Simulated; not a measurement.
**AgPt3, one cell by several methods**

```
Ag Pt
1.0
     4.00684    0.00000    0.00000
     0.00000    4.00684    0.00000
     0.00000    0.00000    4.00684
Ag Pt
1 3
Direct
  0.00000 0.00000 0.00000
  0.00000 0.50000 0.50000
  0.50000 0.50000 0.00000
  0.50000 0.00000 0.50000
```

Atoms are numbered in the order listed.

The cell is the one relaxed in the Materials Project (mp-30353), not relaxed further here; entries there can be hypothetical.

Spin polarisation is left out, and whether a magnetic state lies lower isn't shown here.

No spin–orbit coupling, which matters for the heavy atoms here.

Levels of theory: DFT, PBE, PAW with the program's default frozen-core files, scalar-relativistic; DFT, PBE, all-electron PAW with datasets made for the crystal, scalar-relativistic; DFT, PBE, all-electron LAPW, scalar-relativistic.

For PAW: a Γ-centred 10×10×10 k mesh, Fermi–Dirac smearing of 0.05 eV, cutoff 420 eV, no spin polarisation. The crystal-made all-electron datasets (AE datasets) take a cutoff of 260 eV at this cell. LAPW targets a basis error of 1 meV/atom. The runs share mesh, smearing and spin set-up. Plane-wave (PAW) pressures include the program's estimate of the Pulay term.

Stress and pressure are positive in compression.

No spin–orbit coupling: at heavy atoms the gradients can be off by tens of per cent for that reason.

In a metal, gradients converge slowly with the k mesh: the values move by tens of per cent from one mesh to another, at times in sign, so only the comparison on one mesh counts.

Levels count from the Fermi level.

| quantity | PAW | AE datasets | LAPW |
| --- | --- | --- | --- |
| pressure (GPa) | -1.07 | -1.10 | -1.10 |
| highest filled level at M (eV) | -1.226 | -1.228 | -1.228 |
| lowest empty level at M (eV) | 0.359 | 0.358 | 0.358 |
| highest filled level at X (eV) | -0.565 | -0.565 | -0.565 |
| lowest empty level at X (eV) | 0.634 | 0.636 | 0.636 |
| highest filled level at R (eV) | -0.058 | -0.059 | -0.059 |
| lowest empty level at R (eV) | 0.242 | 0.242 | 0.242 |
| field gradient Vzz at Pt2 (10²¹ V/m²) | 1.73 | 1.66 | – |

PAW's pressure differs from the LAPW value by +0.03 GPa.

Time and hardware: 3 timed runs behind this (inputs of 4 atoms) needed 33 s to 3.1 min of wall time each, on one thread (processor not recorded). The program was a development build.
